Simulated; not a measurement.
# Random displacements in Al₂Ru

The calculation used DFT PBE, scalar-relativistic, plane waves, PAW. The runs took a 420 eV cutoff, a Γ-centred 10×10×10 mesh and Gaussian smearing (0.03 eV). No spin polarisation. Energies are free energies at this smearing, counted from the undisturbed cell; pressure is positive in compression.

The starting cell (relaxed at this level; it needn't be the usual structure):

```
CELL_PARAMETERS angstrom
0.00000 4.02632 4.41770
2.36907 0.00000 4.41770
2.36907 4.02632 0.00000
ATOMIC_POSITIONS crystal
Al 0.07901 0.42099 0.07901
Al 0.42099 0.07901 0.42099
Al 0.17099 0.82901 0.17099
Al 0.82901 0.17099 0.82901
Ru 0.75000 0.75000 0.75000
Ru 0.50000 0.50000 0.50000
```

The atoms are displaced (Å, in the unstrained cell):

```tsv
atom	ux	uy	uz
Al1	0.197	0.027	-0.199
Al2	-0.202	0.388	0.545
Al3	-0.402	-0.226	-0.223
Al4	-0.016	-0.291	-0.121
Ru5	0.069	-0.148	-0.010
Ru6	0.355	0.251	0.008
```

The cell is not strained.

Question: What are the energy change, the stress and the forces?

Answer: ΔE = 1297.9 meV/atom; stress (xx, yy, zz, yz, xz, xy; compression positive) (53.59, 42.06, 17.26, -6.41, 0.40, 11.73) GPa.
```csv
atom,Fx (eV/Å),Fy,Fz
Al1,-4.04,0.75,-2.35
Al2,3.42,-3.86,-2.51
Al3,13.93,7.27,1.61
Al4,-3.21,3.89,3.07
Ru5,0.93,4.37,-0.63
Ru6,-11.04,-12.43,0.81
```

Cost: 1 run of about 2.2 core-minutes, on Intel Xeon Processor @ 2.70GHz (shared hosts).